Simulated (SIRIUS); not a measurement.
Crystal: TlI.

```
Tl I
1.0
     4.19800    0.00000    0.00000
     0.00000    4.19800    0.00000
     0.00000    0.00000    4.19800
Tl I
1 1
Cartesian
  0.0000 0.0000 0.0000
  2.0990 2.0990 2.0990
```

* Program: SIRIUS 7.12.0
* Task: single point
* Functional: PBEsol
* Potentials or basis: PseudoDojo 0.4.1 PBEsol standard (scalar relativistic)
* Cutoff: 960 eV
* Density cutoff: 3840 eV
* k mesh: 6 × 6 × 6
* Occupations: fermi-dirac, width 0.05 eV
* Spin: no spin polarisation

On this cell: pressure -0.9 GPa; largest force zero by symmetry; band gap on the k mesh 1.52 eV.

The same run follows on a disturbed copy (atoms moved at random, drawn with an rms of 0.05 Å):

```
CELL_PARAMETERS angstrom
4.19800 0.00000 0.00000
0.00000 4.19800 0.00000
0.00000 0.00000 4.19800
ATOMIC_POSITIONS crystal
Tl 0.99900 0.99330 0.00599
I 0.49893 0.50474 0.49473
```

Q: What does the disturbed cell give?

A: The energy moves by +0.1 meV/atom; pressure -0.9 GPa; largest force 0.008 eV/Å; band gap on the k mesh 1.52 eV.

Forces in eV/Å, atoms in the order of the input:
```
Tl   0.000  0.005 -0.005
I    0.000 -0.005  0.005
```

Caveats: spin-orbit coupling is left out, which as a rule narrows the gap of such compounds by several tenths of an eV.

A k mesh can miss the band edges.

Of two timed runs behind this (PBEsol single point; inputs of 2 atoms), the shorter needed 20 s of wall time and the longer 92 s, on one thread of Intel Xeon 6975P-C (Granite Rapids). The hosts were shared, so the times are rough.
